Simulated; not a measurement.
# VO2 (Pnnm): further runs

One crystal, VO2, is run at these levels: PBEsol+D3(BJ), PBE+D4, PBEsol+D4; tasks: relaxation of cell and atoms.

Everything below comes from runs of the program. Logs are shortened: lines on timing, memory, paths and dates and some standing lists are left out, and cuts for length are marked.

### 1 The structure

The structure is orthorhombic, space group Pnnm (No. 58). The conventional cell has a = 4.479 Å, b = 4.530 Å, c = 3.038 Å, α = 90.00°, β = 90.00°, γ = 90.00°. V (site symmetry 2/m) is surrounded by 6 O at 1.91 to 1.99 Å. Around O (site symmetry m) lie 3 V at 1.91 to 1.99 Å.

The cell is a database's computed one.

### 2 Relaxation of cell and atoms, PBEsol+D3(BJ), collinear spin, ferromagnetic start

File input.yaml:

```yaml
crystal:
  lattice:
    - [4.478754, 0.0, 0.0]
    - [0.0, 4.529512, 0.0]
    - [0.0, 0.0, 3.03751]
  atoms:
    - { symbol: V, position: [0.5, 0.5, 0.0], spin: 2.0 }
    - { symbol: V, position: [0.0, 0.0, 0.5], spin: 2.0 }
    - { symbol: O, position: [0.790267, 0.191674, 0.0] }
    - { symbol: O, position: [0.209733, 0.808326, 0.0] }
    - { symbol: O, position: [0.709733, 0.691674, 0.5] }
    - { symbol: O, position: [0.290267, 0.308326, 0.5] }
hamiltonian:
  xc: pbesol
  pseudopotentials: { kind: paw }
  dispersion: d3bj
magnetization:
  spin_polarized: true
kpoints:
  mp_grid: { grid: [6, 6, 9] }
scf:
  occupations: { method: fermi_dirac, width: 0.05 }
output:
  forces: true
  stress: true
relax:
  f_tol: 0.01
  max_steps: 40
  cell: { stress_tol: 0.05 }
```

Potentials or basis: built-in PAW.

Command:

```bash
$ dft run input.yaml --threads 2 --pin off --max-ram 5632MiB --backend cpu --events-out ev --progress --plain --runs-dir out
```

Standard output:

```text
Warning: RAYON_NUM_THREADS=2 ignored (pool sized by the plan → 2); use --threads N
Engine: dft, x86_64-unknown-linux-gnu
Pseudopotentials: kind: paw
Pseudopotential: V, paw, valence charge 13, recommended cutoff 420 eV (normal), V.paw
Pseudopotential: O, paw, valence charge 6, recommended cutoff 420 eV (normal), O.paw
Functional definition: PBEsol
  exchange = pbesol_x
  correlation = pbesol_c
Crystal: 6 atoms, lattice volume = 61.621 Å³
Basis set: ecut = 420 eV, 1203 PW (Γ), exchange–correlation on 60×64×48 points (8 copies of the dense FFT grid, shifted against one another)
Bands: 33, of which v1, the nominal top of the filled ones, is band 25 counted from 1 (24 counted from 0)
Symmetry: 8 space group operations
Space group: Pnnm (ITA 58), of the structure as read, at distance tolerance 3.9e-5 Å
Magnetic group: BNS 58.393 (UNI 491), of the structure as read, at distance tolerance 3.9e-5 Å
k-points: 80 of 324
Non-local potential: V, projectors of the file, l = 0: 3, l = 1: 2, l = 2: 3, l = 3: 1
Non-local potential: O, projectors of the file, l = 0: 2, l = 1: 2, l = 2: 1
PAW form: soft (Blöchl's): semilocal exchange-correlation on the pseudo side does not see the compensation charge
PAW frozen core: V, regenerated for the run's functional, and the local potential with it (the file was generated under x = pbe(κ = 0.804, μ = 0.2195149727645171), c = pbe(β = 0.06672455060314922))
PAW frozen core: O, regenerated for the run's functional, and the local potential with it (the file was generated under x = pbe(κ = 0.804, μ = 0.2195149727645171), c = pbe(β = 0.06672455060314922))
PAW one-centre angular grid: V, 590 points (default); XC on 64 Gauss nodes
PAW one-centre angular grid: O, 110 points (default); XC on 64 Gauss nodes
Initial density: superposition of atomic densities (chi_scale 0.1, normalization cell, long waves kept (reshape's long-wave potential 0.00 eV rms))
Starting moments: Σ|m| = 4 μB on 2 of 6 sites
Initial wavefunctions: pseudopotential atomic-orbital guess
Functional: x = pbesol(κ = 0.804, μ = 0.12345679012345678), c = pbesol(β = 0.046)
iter 1 solved again at ethr=1.80e-3 eV; its pass at ethr=3.10e-3 eV (dr2=8.99e-1 eV) is discarded
SCF iter   1: F=—  HF=-8018.845172 eV  |F-HF|=—  |Δ(HF+E_count)|=         —  Δρ=4.42e-2 (↑3.46e-2 ↓4.42e-2)  dr2=9.05e-1  dr2_m=6.19e-1  M=2.000 μB ∫|m|=3.202 μB  β_m=0.30  ethr=1.80e-3  ⟨swp⟩=1.0  Hψ=24833  notcnv=0
Mixer restart at iter 1: flushing history
preconditioner: auto → Kerker (q_TF=auto, 2.635 Å⁻¹)  [metal: Δε(μ)=0.005 eV  Ē_g=9.700 eV  σ=0.050 eV  W_gap=0.02  n_scr=18 (ndim 8)  ℏωp=27.6 eV  f_vac=0.000  D(μ)=5.44/eV (n_scr^D=66)]
spin=Collinear: Kerker preconditioning applied to the charge; magnetization (m = ρ↑ − ρ↓) channel mixes plain (no charge-response kernel on spin).
SCF iter   2: F=—  HF=-8018.767512 eV  |F-HF|=—  |Δ(HF+E_count)|=   7.77e-2  Δρ=3.33e-2 (↑2.55e-2 ↓3.33e-2)  dr2=6.02e-1  dr2_m=3.22e-1  M=2.000 μB ∫|m|=3.130 μB  β_m=0.65  ethr=1.80e-3  ⟨swp⟩=2.0  Hψ=6404  notcnv=0
SCF iter   3: F=—  HF=-8019.009546 eV  |F-HF|=—  |Δ(HF+E_count)|=   2.42e-1  Δρ=1.06e-2 (↑1.06e-2 ↓5.82e-3)  dr2=1.05e-1  dr2_m=1.83e-2  M=2.000 μB ∫|m|=2.800 μB  β_m=0.65  ethr=1.20e-3  ⟨swp⟩=2.4  Hψ=9353  notcnv=0
SCF iter   4: F=—  HF=-8018.990305 eV  |F-HF|=—  |Δ(HF+E_count)|=         —  Δρ=7.67e-3 (↑7.67e-3 ↓3.49e-3)  dr2=2.83e-2  dr2_m=1.30e-2  M=2.000 μB ∫|m|=2.617 μB  β_m=0.65  ethr=2.11e-4  ⟨swp⟩=3.0  Hψ=10170  notcnv=0  defer=144
Mixer restart at iter 4: flushing history
SCF iter   5: F=—  HF=-8019.008722 eV  |F-HF|=—  |Δ(HF+E_count)|=   1.84e-2  Δρ=2.84e-3 (↑2.54e-3 ↓2.84e-3)  dr2=8.06e-3  dr2_m=2.71e-3  M=2.000 μB ∫|m|=2.587 μB  β_m=0.83  ethr=5.66e-5  ⟨swp⟩=2.0  Hψ=8544  notcnv=0  defer=147
SCF iter   6: F=—  HF=-8019.016677 eV  |F-HF|=—  |Δ(HF+E_count)|=   7.96e-3  Δρ=1.29e-3 (↑1.29e-3 ↓7.96e-4)  dr2=2.62e-3  dr2_m=2.10e-4  M=2.000 μB ∫|m|=2.555 μB  β_m=0.89  ethr=1.61e-5  ⟨swp⟩=2.1  Hψ=8304  notcnv=0  defer=147
SCF iter   7: F=—  HF=-8019.016914 eV  |F-HF|=—  |Δ(HF+E_count)|=   2.37e-4  Δρ=2.54e-4 (↑2.46e-4 ↓2.54e-4)  dr2=2.63e-4  dr2_m=3.24e-6  M=2.000 μB ∫|m|=2.541 μB  β_m=0.95  ethr=5.23e-6  ⟨swp⟩=2.1  Hψ=8060  notcnv=0  defer=147
SCF iter   8: F=—  HF=-8019.017054 eV  |F-HF|=—  |Δ(HF+E_count)|=   1.41e-4  Δρ=1.58e-4 (↑1.19e-4 ↓1.58e-4)  dr2=4.93e-5  dr2_m=7.85e-7  M=2.000 μB ∫|m|=2.539 μB  β_m=0.97  ethr=5.25e-7  ⟨swp⟩=2.1  Hψ=7342  notcnv=0  defer=149
SCF iter   9: F=—  HF=-8019.017119 eV  |F-HF|=—  |Δ(HF+E_count)|=   6.41e-5  Δρ=5.46e-5 (↑5.46e-5 ↓3.19e-5)  dr2=3.11e-6  dr2_m=1.73e-7  M=2.000 μB ∫|m|=2.540 μB  β_m=0.99  ethr=9.85e-8  ⟨swp⟩=2.5  Hψ=9028  notcnv=0  defer=150
SCF iter  10: F=—  HF=-8019.017122 eV  |F-HF|=—  |Δ(HF+E_count)|=   3.57e-6  Δρ=3.81e-5 (↑3.81e-5 ↓2.25e-5)  dr2=2.19e-6  dr2_m=3.92e-8  M=2.000 μB ∫|m|=2.541 μB  β_m=0.99  ethr=6.22e-9  ⟨swp⟩=2.4  Hψ=7616  notcnv=0  defer=150
[... 93 lines left out ...]
SCF iter   6: F=—  HF=-8019.577341 eV  |F-HF|=—  |Δ(HF+E_count)|=   2.29e-6  Δρ=1.22e-5 (↑1.22e-5 ↓9.64e-6)  dr2=2.47e-7  dr2_m=1.12e-9  M=1.946 μB ∫|m|=2.260 μB  β_m=0.97  ethr=2.27e-9  ⟨swp⟩=2.0  Hψ=7989  notcnv=0
SCF iter   7: F=-8019.577341 eV  HF=-8019.577341 eV  |F-HF|=4.81e-9  |Δ(HF+E_count)|=   2.72e-7  Δρ=2.50e-6 (↑2.50e-6 ↓2.14e-6)  dr2=1.08e-8  dr2_m=1.08e-10  M=1.946 μB ∫|m|=2.261 μB  ethr=4.93e-10  ⟨swp⟩=2.0  Hψ=18797  notcnv=0
SCF 7 converged in 7 iterations: F = -8019.577341 eV  dr2 = 1.08e-8
relax step   7: F+E_penalty+E_count = -8019.57734143 eV  Δ(F+E_penalty+E_count) = -7.078e-4 eV  max|allowed force component| = 1.380e-3 eV/Å  Δτ_max = 0.0011 Å  P = +0.006 GPa  Ω = 56.878 Å³  energy of the carried Pulay correction = +5.038e-4 eV  (7 SCF iters, dr2 threshold 6.00e-7 eV, accepted)
iter 1 solved again at ethr=4.96e-8 eV; its pass at ethr=3.10e-3 eV (dr2=2.48e-5 eV) is discarded
SCF iter   1: F=—  HF=-8019.576890 eV  |F-HF|=—  |Δ(HF+E_count)|=         —  Δρ=3.30e-5 (↑3.30e-5 ↓3.29e-5)  dr2=7.02e-8  dr2_m=1.23e-10  M=1.946 μB ∫|m|=2.261 μB  β_m=0.65  ethr=4.96e-8  ⟨swp⟩=3.7  Hψ=33972  notcnv=0
preconditioner: auto → Kerker (q_TF=auto, 2.415 Å⁻¹)  [metal: Δε(μ)=0.012 eV  Ē_g=9.996 eV  σ=0.050 eV  W_gap=0.06  n_scr=10 (ndim 8)  ℏωp=28.7 eV  f_vac=0.017  D(μ)=2.71/eV (n_scr^D=22)]
spin=Collinear: Kerker preconditioning applied to the charge; magnetization (m = ρ↑ − ρ↓) channel mixes plain (no charge-response kernel on spin).
SCF iter   2: F=—  HF=-8019.576895 eV  |F-HF|=—  |Δ(HF+E_count)|=   5.17e-6  Δρ=1.19e-5 (↑1.19e-5 ↓1.19e-5)  dr2=1.35e-8  dr2_m=2.61e-11  M=1.946 μB ∫|m|=2.261 μB  β_m=0.63  ethr=1.40e-10  ⟨swp⟩=2.2  Hψ=7967  notcnv=0
SCF iter   3: F=—  HF=-8019.576896 eV  |F-HF|=—  |Δ(HF+E_count)|=   1.03e-6  Δρ=1.52e-6 (↑1.52e-6 ↓1.52e-6)  dr2=6.65e-10  dr2_m=8.25e-12  M=1.946 μB ∫|m|=2.261 μB  β_m=0.67  ethr=2.70e-11  ⟨swp⟩=2.3  Hψ=7425  notcnv=0
SCF iter   4: F=—  HF=-8019.576898 eV  |F-HF|=—  |Δ(HF+E_count)|=   2.73e-6  Δρ=3.54e-7 (↑3.54e-7 ↓3.48e-7)  dr2=1.33e-10  dr2_m=1.19e-12  M=1.946 μB ∫|m|=2.261 μB  β_m=0.83  ethr=1.33e-12  ⟨swp⟩=2.0  Hψ=8052  notcnv=0
SCF iter   5: F=-8019.576898 eV  HF=-8019.576898 eV  |F-HF|=5.46e-12  |Δ(HF+E_count)|=  7.74e-10  Δρ=7.55e-8 (↑7.55e-8 ↓6.94e-8)  dr2=1.05e-11  dr2_m=8.67e-14  M=1.946 μB ∫|m|=2.261 μB  ethr=1.00e-12  ⟨swp⟩=2.7  Hψ=15625  notcnv=0
SCF 8 converged in 5 iterations: F = -8019.576898 eV  dr2 = 1.05e-11
relax step   8: F+E_penalty+E_count = -8019.57689844 eV  Δ(F+E_penalty+E_count) = +4.430e-4 eV  max|allowed force component| = 1.382e-3 eV/Å  Δτ_max = 0.0000 Å  P = -0.005 GPa  Ω = 56.878 Å³  stress off target by 8.06e-3 GPa  SCF on the basis re-selected at this cell (its energy is not comparable with the rows above)  (5 SCF iters)
basis re-selected at this cell: Δ(F+E_penalty+E_count) = +4.430e-4 eV, ΔP = -0.011 GPa vs the last step (what re-selecting the basis moved, of the pressure what is left beyond the Pulay correction that the steps carried, after the strain that the cell walked since its last selection, with what the two solves' SCF thresholds leave and, on support functions, any second-order correction that the steps lacked; it is no measure of the basis error at this ecutwfc). This SCF's stress stands 8.06e-3 GPa from its target on what of the cell is left free (relax.cell.stress_tol is 5.00e-2 GPa) and its largest allowed force component is 1.38e-3 eV/Å (relax.f_tol is 1.00e-2 eV/Å): within both
SCF converged after 5 iterations
Magnetization: 1.9457 μB (25.9728 up, 24.0272 down)
Absolute magnetization: 2.2609 μB (∫|ρ↑−ρ↓|, with the PAW one-centre terms)
Spin contamination: 0.0292 ħ² per cell (⟨S²⟩ above its minimum at these occupations)
Per-site moments (μB) at R_I (Å): [(0.7763612629981241, 0.7827788184133788), (0.7763612629981248, 0.7827788184133787), (-0.03306346312073712, 0.7827788184133787), (-0.03306346312073711, 0.7827788184133787), (-0.03306346312073712, 0.7827788184133788), (-0.03306346312073726, 0.7827788184133789)]
Free energy (F): -8019.576898 eV
Harris-Foulkes:  -8019.576898 eV  (|F-HF|=5.46e-12)
Internal energy: -8019.553877 eV  (E = F + TS)
E sigma→0 (E₀):  -8019.565388 eV
Entropy (-TS):   -0.023022 eV (-3.837 meV/atom)
Fermi energy:    11.605002 eV
--- Per-component energies (eV) ---
  E_band       = -420.487661
  E_kinetic    = 1371.856233
  E_local      = -3493.563118  (includes V_loc(G=0)·N_el)
  E_nonlocal   = 96.632553
  E_hartree    = 1418.046406
  E_xc         = -550.443813
  E_vxc        = -703.889459  (∫ρ·V_xc dr)
  E_paw        = -2776.534562  (= ΣΔE_a)
  E_vpaw       = -527.626836  (= ΣTr[D̂ρ^β])
  E_aug_tail   = 0.010284  (compensation charges beyond the density's cutoff)
  E_ewald      = -4084.745823
  E_disp       = -1.252546  (pairwise vdW)
  E_core_change = 0.440510  (= ΣΔE_core)
  E_smearing   = -0.023022  (= −TS)
  E_closure    = -0.000000  (closes the sum)
  Σ components = -8019.576898   (vs F -8019.576898, Δ=0.00e0)
--- Forces (eV/Å), atoms counted from 1 ---
  atom   1  V      0.00000000     0.00000000     0.00000000
  atom   2  V      0.00000000    -0.00000000     0.00000000
  atom   3  O     -0.00099951     0.00138154    -0.00000000
  atom   4  O      0.00099951    -0.00138154     0.00000000
  atom   5  O      0.00099951     0.00138154     0.00000000
  atom   6  O     -0.00099951    -0.00138154    -0.00000000
  max |Σ_I F_I| component: 2.17e-19 eV/Å
--- Stress (GPa, compression-positive) ---
       -0.001127      -0.000000       0.000000
       -0.000000      -0.007256       0.000000
        0.000000       0.000000      -0.008058
  P = ⅓ Tr σ = -0.0055 GPa (-0.055 kbar)
--- Relaxed structure (6 steps of the walk, 6 accepted, 2 SCFs on fresh bases) ---
  F+E_penalty+E_count = -8019.57689844 eV   max|allowed force component| = 1.382e-3 eV/Å   (the final SCF, on the basis selected at the relaxed cell)
  cell:  # Å, volume = 56.8780 Å³
    - [4.5150446297663915, 6.223922075406995e-33, 1.8293563869846876e-17]
    - [6.404793869705953e-33, 4.516184950382026, -2.208596876024783e-33]
    - [1.240677277436952e-17, -1.4810944527565085e-33, 2.7893969916629526]
  atoms:
    - { symbol: V, position: [0.5000000000000001, 0.5000000000000001, 0.0] }
    - { symbol: V, position: [1.2910759525058413e-19, 1.2766080731410676e-19, 0.5] }
    - { symbol: O, position: [0.7983856966044237, 0.20139203573356398, -6.645169130665229e-19] }
    - { symbol: O, position: [0.20161430339557648, 0.7986079642664362, 6.645169130665219e-19] }
    - { symbol: O, position: [0.7016143033955765, 0.7013920357335641, 0.5] }
    - { symbol: O, position: [0.2983856966044236, 0.29860796426643604, 0.5] }
```

It took 55 s on 2 threads of Intel Xeon Platinum 8488C (Sapphire Rapids), shared host; peak memory 0.6 GiB.

What came out:

* Free energy: -8019.5769 eV
* Relaxed volume: 9.48 Å³/atom
* Relaxed cell: a = 4.515 Å, b = 4.516 Å, c = 2.789 Å, α = 90.00°, β = 90.00°, γ = 90.00°
* Space group after relaxing (to 0.05 Å): P4_2/mnm (No. 136)
* Energy gained by relaxing: 93.3 meV/atom
* Ionic steps: 8
* Pressure after relaxing: 0.0 GPa
* Net moment: 1.95 μB per cell
* Absolute moment: 2.26 μB per cell
* Site moments: V +0.78; O -0.03 μB

Step by step:
| step | energy change (eV) | largest force (eV/Å) | volume (Å³) |
| --- | --- | --- | --- |
| 1 | 0.0000 | 0.3177 | 61.62 |
| 2 | -0.4497 | 0.4813 | 58.57 |
| 3 | -0.5595 | 0.0876 | 56.19 |
| 4 | -0.5719 | 0.0047 | 56.87 |
| 5 | -0.5717 | 0.0006 | 56.96 |
| 6 | -0.5595 | 0.0008 | 56.96 |
| 7 | -0.5602 | 0.0017 | 56.88 |
| 8 | -0.5598 | 0.0017 | 56.88 |

Final structure:
```
V O
1.0
     4.51504    0.00000    0.00000
     0.00000    4.51618    0.00000
     0.00000    0.00000    2.78940
V O
2 4
Direct
  0.50000 0.50000 0.00000
  0.00000 0.00000 0.50000
  0.79839 0.20139 0.00000
  0.20161 0.79861 0.00000
  0.70161 0.70139 0.50000
  0.29839 0.29861 0.50000
```

Caveat: the plane-wave basis is chosen anew once the cell has moved, so the energies of steps on either side of that aren't comparable; the pressure holds a Pulay correction of +0.9 GPa for the finite cutoff; the PAW data sets come from PBE, with cores solved anew for the run's functional, which leaves a small shift of forces and pressure.

(Part 1 of 2 ends here.)
